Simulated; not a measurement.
Ir₂P: strain energy, fitted

Ir₂P, Fm-3m, a = 5.586 Å. The structure is a COD entry; whether it is the stable form wasn't checked. The program: PBE, PAW, 420 eV, Γ-centred 10×10×6 mesh on 6 atoms, Gaussian smearing 0.10 eV; no spin polarisation. Series: biaxial strain in the a-b plane, c and atoms relaxed; x is the strain in per cent. The axes a, b, c are those of the computed cell (3.950, 3.950, 5.586 Å), along [1 1 0], [-1 1 0], [0 0 1] of the cell named above. y is the free energy over the unstrained cell, V0 = 14.525 Å³/atom.

```
x (%) y (meV/atom)
 -4.5             ?
 -3.0         58.73
 -1.5         14.67
  0.0          0.00
  1.5         11.65
  3.0         46.58
  4.5        101.74
```

**Question.** Fit y = c2 x² + c3 x³ to the other rows, turn c2 into a modulus, and predict the missing energy.

**Answer.** Least squares on the rows shown. y = 5.9039 x² − 0.20047 x³. In eV per unit strain² c2 is 59.04; M is the biaxial modulus (E = M V0 ε²): 59.04 × 160.2 / (14.525) = 651 GPa. The unstrained cell keeps some stress along the strain, worth a slope of -0.51 meV/atom per %, which the form leaves out. At x = -4.5 the fit asked for gives 137.82 meV/atom. The run gave 135.47 meV/atom, so the fit is 2.35 meV/atom too high, 1.7 % of the span of the series, against an rms of 0.77 meV/atom on the fitted rows. The row lies outside the fitted range. With a term in x⁴ added, a fit to the same known rows predicts 143.01 meV/atom, further off still.

Spin–orbit coupling is left out, which can shift energies with elements as heavy as these.

Wall time of the runs with 6 atoms in the input, where recorded: PBE single point, 19 s; PBE cell relaxation (6 runs), 82 s to 2.1 min each. They ran on one thread (processor not recorded). Each time covers all that its run computed. The program was a development build.
